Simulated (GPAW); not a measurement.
# GaN (F-43m) in GPAW: settings compared, part 3 of 3

GPAW 26.7.0. The steps go on from the part before.

### Step 4. Band structure, SCAN, spin-orbit coupling, no magnetisation

File run.py:

```python
import numpy as np
from ase import Atoms
from ase.dft.bandgap import bandgap
from ase.io import write
from ase.units import GPa
from gpaw import GPAW, PW
from gpaw.spinorbit import soc_eigenstates

atoms = Atoms(['Ga', 'N'],
              cell=[[0.0, 2.2535006075, 2.2535006075],
                    [2.2535006075, 0.0, 2.2535006075],
                    [2.2535006075, 2.2535006075, 0.0]],
              scaled_positions=[[0.0, 0.0, 0.0],
                                [0.25, 0.25, 0.25]],
              pbc=True)

calc = GPAW(mode=PW(800),
            xc='MGGA_X_SCAN+MGGA_C_SCAN',
            kpts={'size': (10, 10, 10), 'gamma': True},
            occupations={'name': 'fermi-dirac', 'width': 0.05},
            nbands=11,
            convergence={'density': 1e-05, 'energy': 1e-05},
            maxiter=150,
            txt='gpaw.txt')
atoms.calc = calc
energy = atoms.get_potential_energy()
forces = atoms.get_forces()
stress = atoms.get_stress()
calc.write('gs.gpw')
write('result.traj', atoms)
print(f'Energy: {energy:.6f} eV')
print('Forces (eV/A):')
print(forces.round(4))
print('Stress (GPa):', (stress / GPa).round(3))
print('Fermi level:', round(calc.get_fermi_level(), 4), 'eV')
print(f'Gap: {bandgap(calc)[0]:.4f} eV, direct: {bandgap(calc, direct=True)[0]:.4f} eV')

path = atoms.cell.bandpath('GXWKGLUWLK,UX', npoints=80, eps=1e-4)
bs_calc = calc.fixed_density(kpts=path, symmetry='off', nbands=19,
                             convergence={'bands': 'CBM+6.0', 'eigenstates': 1e-6}, txt='bands.txt')
bs = bs_calc.band_structure()
bs.write('bs.json')
print(f'Gap on the path: {bandgap(bs_calc)[0]:.4f} eV')

soc = soc_eigenstates(bs_calc, theta=90, phi=45, ignore_xc_potential=True)
np.savetxt('soc_bands.dat', soc.eigenvalues(), fmt='%.4f')
mesh = soc_eigenstates('gs.gpw', theta=90, phi=45, ignore_xc_potential=True)
np.savetxt('soc_mesh.dat', mesh.eigenvalues(), fmt='%.4f')
print('Fermi level with spin-orbit coupling:', round(mesh.fermi_level, 4), 'eV')
```

Potentials or basis: GPAW PAW data sets (gpaw-data 1.2.1), pw.

Started as:

```bash
> OMP_NUM_THREADS=1 python run.py
```

gpaw.txt:

```text
__  _  _
 | _ |_)|_||  |
 |__||  | ||/\| - 26.7.0

Input parameters:
  mode=PW(ecut=800.0),
  convergence={'density': 1e-05, 'energy': 1e-05},
  kpts=MonkhorstPack(size=(10, 10, 10), gamma=True),
  maxiter=150,
  nbands=11,
  occupations=Occupations(name='fermi-dirac', width=0.05),
  xc=XC(name='MGGA_X_SCAN+MGGA_C_SCAN')

Diagonalizing LCAO Hamiltonian
Converting LCAO to pw mode

           N
       Ga

Atoms  # Å, Bohr magnetons
|   | symbol |        x |        y |        z |    initial magnetic moments |
|---|--------|----------|----------|----------|-----------------------------|
| 0 |     Ga | 0.000000 | 0.000000 | 0.000000 | ( 0.0000,  0.0000,  0.0000) |
| 1 |      N | 1.126750 | 1.126750 | 1.126750 | ( 0.0000,  0.0000,  0.0000) |

Unit cell  # Å
| periodic |        x |        y |        z |  lengths |    angles |
|----------|----------|----------|----------|----------|-----------|
|      yes | 0.000000 | 2.253501 | 2.253501 | 3.186931 | 60.000000 |
|      yes | 2.253501 | 0.000000 | 2.253501 | 3.186931 | 60.000000 |
|      yes | 2.253501 | 2.253501 | 0.000000 | 3.186931 | 60.000000 |

Number of symmetries: 24
Symmetry operations  # r_c * U_cc + t_c -> r_c
|    | kind |            matrix            |
|----|------|------------------------------|
|  0 |  E   |  1, 0, 0,  0, 1, 0,  0, 0, 1 |
|  1 |  σ   |  1, 0, 0,  0, 0, 1,  0, 1, 0 |
|  2 |  σ   |  1, 0,-1,  0, 1,-1,  0, 0,-1 |
|  3 |  C3  |  1, 0,-1,  0, 0,-1,  0, 1,-1 |
|  4 |  C3  |  1,-1, 0,  0,-1, 1,  0,-1, 0 |
|  5 |  σ   |  1,-1, 0,  0,-1, 0,  0,-1, 1 |
|  6 |  σ   |  0, 1, 0,  1, 0, 0,  0, 0, 1 |
|  7 |  C3  |  0, 1, 0,  0, 0, 1,  1, 0, 0 |
|  8 |  C2  |  0, 1,-1,  1, 0,-1,  0, 0,-1 |
|  9 |  S4  |  0, 1,-1,  0, 0,-1,  1, 0,-1 |
| 10 |  C3  |  0, 0, 1,  1, 0, 0,  0, 1, 0 |
| 11 |  σ   |  0, 0, 1,  0, 1, 0,  1, 0, 0 |
| 12 |  S4  |  0, 0,-1,  1, 0,-1,  0, 1,-1 |
| 13 |  C3  |  0, 0,-1,  0, 1,-1,  1, 0,-1 |
| 14 |  S4  |  0,-1, 1,  1,-1, 0,  0,-1, 0 |
| 15 |  C2  |  0,-1, 1,  0,-1, 0,  1,-1, 0 |
| 16 |  C3  |  0,-1, 0,  1,-1, 0,  0,-1, 1 |
| 17 |  S4  |  0,-1, 0,  0,-1, 1,  1,-1, 0 |
| 18 |  S4  | -1, 1, 0, -1, 0, 1, -1, 0, 0 |
| 19 |  C3  | -1, 1, 0, -1, 0, 0, -1, 0, 1 |
| 20 |  C3  | -1, 0, 1, -1, 1, 0, -1, 0, 0 |
| 21 |  S4  | -1, 0, 1, -1, 0, 0, -1, 1, 0 |
| 22 |  σ   | -1, 0, 0, -1, 1, 0, -1, 0, 1 |
| 23 |  C2  | -1, 0, 0, -1, 0, 1, -1, 1, 0 |

BZ-sampling:
  Number of BZ points: 1000
  Number of IBZ points: 47

  Monkhorst-Pack size: [10, 10, 10]
  Monkhorst-Pack shift: [0.05, 0.05, 0.05]

K-points  # in reciprocal-cell coordinates
|     |                                coordinates |     weight |
|-----|--------------------------------------------|------------|
|   0 | (  0.00000000,   0.00000000,   0.00000000) | 0.00100000 |
|   1 | (  0.10000000,   0.10000000,   0.00000000) | 0.00600000 |
|   2 | (  0.10000000,   0.10000000,   0.10000000) | 0.00800000 |
|   3 | (  0.20000000,   0.10000000,   0.10000000) | 0.01200000 |
|   4 | (  0.20000000,   0.20000000,   0.00000000) | 0.00600000 |
|   5 | (  0.20000000,   0.20000000,   0.10000000) | 0.02400000 |
|   6 | (  0.20000000,   0.20000000,   0.20000000) | 0.00800000 |
|   7 | (  0.30000000,   0.20000000,   0.10000000) | 0.02400000 |
|   8 | (  0.30000000,   0.20000000,   0.20000000) | 0.02400000 |
|   9 | (  0.30000000,   0.30000000,   0.00000000) | 0.00600000 |
| ... |                                            |            |
|  46 | (  0.50000000,   0.50000000,   0.50000000) | 0.00400000 |

Plane wave coefficients: 1243
Cutoff: 800.0 eV

Spin-components: 1 (collinear spins)
Bands:           11
Projectors:      10
Spin-degeneracy: 2
Datatype:        complex128

Parallelization:
  kpt:    1
  domain: 1
  band:   1

Density:
  Valence electrons: 8.0
  Components: 1
  Grid points: [21 21 21]
  Charge: 0.0  # |e|

Potential:
  Grid points: [21 21 21]

species:
  Ga:
    name:    Gallium
    Z:       31.0
    valence: 3
    core:    28
    charge:  0.0  # [|e|]
    compensation charges:
      type: gauss
      rc: 0.37  # [Å]
      lmax: 2
    cutoffs:
      filter: 2.06  # [Å]
      core: 4.17  # [Å]
    projectors
    | kind |    occ | energy [eV] | rcut [Å] |
    |------|--------|-------------|----------|
    |   4s |  2.000 |      -8.945 |    1.164 |
    |   4p |  1.000 |      -2.580 |    1.164 |
    |    s |        |      18.266 |    1.164 |
    |    p |        |      24.631 |    1.164 |
    |    d |        |       0.000 |    1.164 |

    Using partial waves for Ga as LCAO basis

  N:
    name:    Nitrogen
    Z:       7.0
    valence: 5
    core:    2
    charge:  0.0  # [|e|]
    compensation charges:
      type: gauss
      rc: 0.18  # [Å]
      lmax: 2
    cutoffs:
      filter: 1.11  # [Å]
      core: 0.96  # [Å]
    projectors
    | kind |    occ | energy [eV] | rcut [Å] |
    |------|--------|-------------|----------|
    |   2s |  2.000 |     -18.583 |    0.603 |
    |   2p |  3.000 |      -7.089 |    0.529 |
    |    s |        |       8.629 |    0.603 |
    |    p |        |      20.123 |    0.529 |
    |    d |        |       0.000 |    0.577 |

    Using partial waves for N as LCAO basis

Reference energy: -54366.393033  # eV

eigensolver:
  PPCG
  Converge bands: occupied
  niter=2

density mixing:
  MSR1-Mixer
  Pratt-step length: 0.05
  Maximum mixing coefficient: 0.75
  Old densities: 10
  SVD Regularization: 0.005
  Good broyden scale: 1.0
  Trust region scale: 1.0
  Backstep threshold: 4.0
  History deletion threshold: 6.0
  Fourier metric: weight=20.0, sigma=0.015

occupation numbers:
  Fermi-Dirac:
    width: 0.0500  # eV

poisson solver:
  ecut: 6400.0  # eV

xc functional:
  name: MGGA_X_SCAN+MGGA_C_SCAN with 2 nearest neighbor stencil

convergence criteria:
- Maximum integral of absolute [dens]ity change: 1e-05 electrons / valence electron
- Maximum [total energy] change in last 3 cyles: 1e-05 eV / valence electron
- Maximum integral of absolute [eigenst]ate change: 4e-08 eV^2 / valence electron
maximum number of iterations: 150

SCF iterations
|iter     | |      energy | eigst |  dens |
|---------|-|-------------|-------|-------|
|iter:   1| |  -29.231158 | -0.17 |       |
|iter:   2| |  -26.227317 | -1.32 | -0.59 |
|iter:   3| |  -25.576100 | -0.78 | -0.65 |
|iter:   4| |  -25.649702 | -1.65 | -1.13 |
|iter:   5| |  -25.663548 | -2.54 | -1.55 |
|iter:   6| |  -25.663299 | -4.07 | -2.40 |
|iter:   7| |  -25.663284 | -5.33 | -2.99 |
|iter:   8| |  -25.663286c| -7.50c| -3.89 |
|iter:   9| |  -25.663286c| -8.28c| -4.49 |
|iter:  10| |  -25.663287c| -8.73c| -5.51c|

Converged in 10 steps
Energy contributions relative to reference atoms: (reference = -54366.393033)

Energy contributions:
  Kinetic:          32.733605
  Coulomb:         -28.478374
  Zero:              0.130748
  External:          0.000000
  Xc:              -30.049266
  Entropy:          -0.000000
  Spinorbit:         0.000000
  ----------------------------
  Free energy:     -25.663287
  Extrapolated:    -25.663287

dipole moment: (-12.511269, -12.511269, -12.511269)  # |e|*Ang

Fermi level: 7.019
Eigenvalues  # (at kpt = [0.000, 0.000, 0.000])
| band index |      eig [eV] | occ [0-2] |
|------------|---------------|-----------|
|          0 |       -10.616 |     2.000 |
|          1 |         6.071 |     2.000 |
|          2 |         6.071 |     2.000 |
|          3 |         6.072 |     2.000 |
|          4 |         8.289 |     0.000 |
|          5 |        17.110 |     0.000 |
|          6 |        17.110 |     0.000 |
|          7 |        17.110 |     0.000 |
|          8 |        24.605 |     0.000 |
|          9 |        25.136 |     0.000 |
|         10 |        25.287 |     0.000 |

Gap: 2.217 eV
Transition (v -> c):
  (s=0, k=0, n=3, [0.00, 0.00, 0.00]) -> (s=0, k=0, n=4, [0.00, 0.00, 0.00])
No difference between direct/indirect transitions

Forces  # eV/Ang
|       x |        y |       z |
|---------|----------|---------|
| 0.00000 |  0.00000 | 0.00000 |  # Ga   0
| 0.00000 | -0.00000 | 0.00000 |  # N    1

Stress tensor  # eV/Ang^3
|         x |         y |         z |
|-----------|-----------|-----------|
| -0.029681 |  0.000000 |  0.000000 |
|  0.000000 | -0.029681 |  0.000000 |
|  0.000000 |  0.000000 | -0.029681 |

# Writing to gs.gpw (mode='')
```

It took 69 s on 1 thread of Intel Xeon at 2.80GHz (Skylake/Cascade Lake), shared host; peak memory 0.31 GiB.

What came out:

```yaml
Free_energy: -25.6633 eV
Pressure: 4.8 GPa
Band_gap_on_the_k_mesh: 2.21 eV, direct
Band_gap_along_the_path: 2.21 eV, direct
```

Levels at the corners of the path, in eV from the valence-band top:
```
point  band 5  band 6  band 7  band 8  band 9  band 10  band 11  band 12
    Γ    0.00    0.00    0.00    0.00    2.21     2.21    10.81    10.81
    X   -2.75   -2.75   -2.71   -2.71    3.81     3.81     7.28     7.28
    W   -3.85   -3.85   -3.65   -3.59    6.80     6.80     9.18     9.19
    K   -4.36   -4.31   -2.21   -2.20    5.52     5.53     8.60     8.60
    Γ    0.00    0.00    0.00    0.00    2.21     2.21    10.81    10.81
    L   -1.00   -1.00   -0.97   -0.97    5.23     5.23     9.52     9.52
    U   -4.36   -4.31   -2.21   -2.20    5.52     5.53     8.60     8.60
    W   -3.85   -3.85   -3.65   -3.59    6.80     6.80     9.18     9.19
    L   -1.00   -1.00   -0.97   -0.97    5.23     5.23     9.52     9.52
    K   -4.36   -4.31   -2.21   -2.20    5.52     5.53     8.60     8.60
    U   -4.36   -4.31   -2.21   -2.20    5.52     5.53     8.60     8.60
    X   -2.75   -2.75   -2.71   -2.71    3.81     3.81     7.28     7.28
```

Caveat: the data sets keep Ga 3d, Li 1s and Be 1s frozen, and some such compounds lay over 1.5 % in volume off other programs; spin-orbit coupling was added after a scalar SCF, so levels and gaps hold it while energy, forces, pressure and moments don't; this program's spin-orbit splittings come out too wide for heavy elements; the PAW data sets were made with another functional, which shifts forces and pressure a little.

### Step 5. Equation of state, TASK

File run.py:

```python
from ase.eos import EquationOfState
from ase.io import Trajectory, read
from ase.units import GPa
from gpaw import GPAW, PW

atoms = read('GaN.cif')

traj = Trajectory('eos.traj', 'w')
volumes, energies = [], []
for x in [0.94, 0.96, 0.98, 1.0, 1.02, 1.04, 1.06]:
    a = atoms.copy()
    a.set_cell(atoms.cell * x**(1 / 3), scale_atoms=True)
    calc = GPAW(mode=PW(800),
                xc='MGGA_X_TASK+LDA_C_PW',
                kpts={'size': (10, 10, 10), 'gamma': True},
                occupations={'name': 'fermi-dirac', 'width': 0.05},
                nbands=11,
                convergence={'density': 1e-05, 'energy': 1e-05},
                maxiter=150,
                txt=f'eos-{x:.2f}.txt')
    a.calc = calc
    energies.append(a.get_potential_energy(force_consistent=True))
    volumes.append(a.get_volume())
    p = -a.get_stress()[:3].mean() / GPa
    calc.write(f'eos-{x:.2f}.gpw')
    traj.write(a)
    print(f'{x:.2f} {volumes[-1]:10.4f} A^3 {energies[-1]:14.6f} eV {p:9.3f} GPa', flush=True)

v0, e0, B = EquationOfState(volumes, energies, eos='birchmurnaghan').fit()
print(f'V0 = {v0:.4f} A^3, E0 = {e0:.6f} eV, B0 = {B / GPa:.2f} GPa')
```

File GaN.cif:

```cif
data_GaN
_cell_length_a 3.18693112
_cell_length_b 3.18693112
_cell_length_c 3.18693112
_cell_angle_alpha 60.00000000
_cell_angle_beta 60.00000000
_cell_angle_gamma 60.00000000
_space_group_name_H-M_alt 'P1'
_space_group_name_Hall 'P 1'
_space_group_IT_number 1
loop_
_space_group_symop_operation_xyz
'x,y,z'
loop_
_atom_site_label
_atom_site_type_symbol
_atom_site_symmetry_multiplicity
_atom_site_Wyckoff_symbol
_atom_site_fract_x
_atom_site_fract_y
_atom_site_fract_z
_atom_site_occupancy
Ga1 Ga 1 a 0.0000000000 0.0000000000 0.0000000000 1
N1 N 1 a 0.2500000000 0.2500000000 0.2500000000 1
```

Potentials or basis: GPAW PAW data sets (gpaw-data 1.2.1), pw.

Started as:

```bash
> OMP_NUM_THREADS=1 python run.py
```

Output:

```text
__  _  _
 | _ |_)|_||  |
 |__||  | ||/\| - 26.7.0

Input parameters:
  mode=PW(ecut=800.0),
  convergence={'density': 1e-05, 'energy': 1e-05},
  kpts=MonkhorstPack(size=(10, 10, 10), gamma=True),
  maxiter=150,
  nbands=11,
  occupations=Occupations(name='fermi-dirac', width=0.05),
  xc=XC(name='MGGA_X_TASK+LDA_C_PW')

Diagonalizing LCAO Hamiltonian
Converting LCAO to pw mode

            N
       Ga

Atoms  # Å, Bohr magnetons
|   | symbol |        x |        y |        z |    initial magnetic moments |
|---|--------|----------|----------|----------|-----------------------------|
| 0 |     Ga | 0.000000 | 0.000000 | 0.000000 | ( 0.0000,  0.0000,  0.0000) |
| 1 |      N | 1.560937 | 0.901207 | 0.637250 | ( 0.0000,  0.0000,  0.0000) |

Unit cell  # Å
| periodic |        x |        y |        z |  lengths |    angles |
|----------|----------|----------|----------|----------|-----------|
|      yes | 3.121873 | 0.000000 | 0.000000 | 3.121873 | 60.000000 |
|      yes | 1.560937 | 2.703622 | 0.000000 | 3.121873 | 60.000000 |
|      yes | 1.560937 | 0.901207 | 2.548999 | 3.121873 | 60.000000 |

Number of symmetries: 24
Symmetry operations  # r_c * U_cc + t_c -> r_c
|    | kind |            matrix            |
|----|------|------------------------------|
|  0 |  E   |  1, 0, 0,  0, 1, 0,  0, 0, 1 |
|  1 |  σ   |  1, 0, 0,  0, 0, 1,  0, 1, 0 |
|  2 |  σ   |  1, 0,-1,  0, 1,-1,  0, 0,-1 |
|  3 |  C3  |  1, 0,-1,  0, 0,-1,  0, 1,-1 |
|  4 |  C3  |  1,-1, 0,  0,-1, 1,  0,-1, 0 |
[... 143 lines left out ...]

convergence criteria:
- Maximum integral of absolute [dens]ity change: 1e-05 electrons / valence electron
- Maximum [total energy] change in last 3 cyles: 1e-05 eV / valence electron
- Maximum integral of absolute [eigenst]ate change: 4e-08 eV^2 / valence electron
maximum number of iterations: 150

SCF iterations
|iter     | |      energy | eigst |  dens |
|---------|-|-------------|-------|-------|
|iter:   1| |   -8.447536 | +0.15 |       |
|iter:   2| |   -1.942628 | -0.91 | -0.57 |
|iter:   3| |   -1.130686 | -0.52 | -0.62 |
|iter:   4| |   -1.184433 | -1.76 | -1.20 |
|iter:   5| |   -1.212413 | -2.47 | -1.53 |
|iter:   6| |   -1.212339 | -3.76 | -2.48 |
|iter:   7| |   -1.212432 | -4.61 | -3.04 |
|iter:   8| |   -1.212429 | -5.92 | -3.49 |
|iter:   9| |   -1.212429c| -7.57c| -4.49 |
|iter:  10| |   -1.212429c| -7.53c| -4.82 |
|iter:  11| |   -1.212429c| -8.25c| -5.64c|

Converged in 11 steps
Energy contributions relative to reference atoms: (reference = -54366.393033)

Energy contributions:
  Kinetic:          40.201591
  Coulomb:         -33.874735
  Zero:              0.126002
  External:          0.000000
  Xc:               -7.665287
  Entropy:          -0.000000
  Spinorbit:         0.000000
  ----------------------------
  Free energy:      -1.212429
  Extrapolated:     -1.212429

dipole moment: (-17.335866, -10.008867, -7.077338)  # |e|*Ang

Fermi level: 7.695
Eigenvalues  # (at kpt = [0.000, 0.000, 0.000])
| band index |      eig [eV] | occ [0-2] |
|------------|---------------|-----------|
|          0 |       -11.269 |     2.000 |
|          1 |         6.777 |     2.000 |
|          2 |         6.777 |     2.000 |
|          3 |         6.777 |     2.000 |
|          4 |        10.140 |     0.000 |
|          5 |        19.273 |     0.000 |
|          6 |        19.273 |     0.000 |
|          7 |        19.273 |     0.000 |
|          8 |        27.060 |     0.000 |
|          9 |        27.060 |     0.000 |
|         10 |        28.010 |     0.000 |

Gap: 3.363 eV
Transition (v -> c):
  (s=0, k=0, n=3, [0.00, 0.00, 0.00]) -> (s=0, k=0, n=4, [0.00, 0.00, 0.00])
No difference between direct/indirect transitions

Stress tensor  # eV/Ang^3
|         x |         y |         z |
|-----------|-----------|-----------|
| -0.177969 |  0.000000 |  0.000000 |
|  0.000000 | -0.177969 |  0.000000 |
|  0.000000 |  0.000000 | -0.177969 |

# Writing to eos-0.94.gpw (mode='')
```

Run time: 4.5 min. Hardware: 1 thread of Intel Xeon at 2.80GHz (Skylake/Cascade Lake), shared host; peak memory 0.51 GiB.

Results:

- Equilibrium volume: 12.05 Å³/atom (rough: see the caveat)
- Bulk modulus: 198 GPa (rough)

Energy against volume, from the lowest point:
| volume (Å³/atom) | energy (meV/atom) |
| --- | --- |
| 10.757 | 104.53 |
| 10.986 | 67.85 |
| 11.215 | 40.04 |
| 11.444 | 20.08 |
| 11.673 | 7.16 |
| 11.902 | 0.77 |
| 12.131 | 0.00 |

Caveat: the data sets keep Ga 3d, Li 1s and Be 1s frozen, and some such compounds lay over 1.5 % in volume off other programs; the PAW data sets were made with another functional, which shifts forces and pressure a little.

### Step 6. Comparison with measurements

Step 4. Against the measured gap of GaN, 3.299 eV (direct; 0 K; a printed reference work, textbook), the calculated 2.21 eV is off by -1.09 eV. The value is that of SCAN, without temperature or zero-point motion. The cell is a database's relaxed one, not the measured one, which moves gaps too.
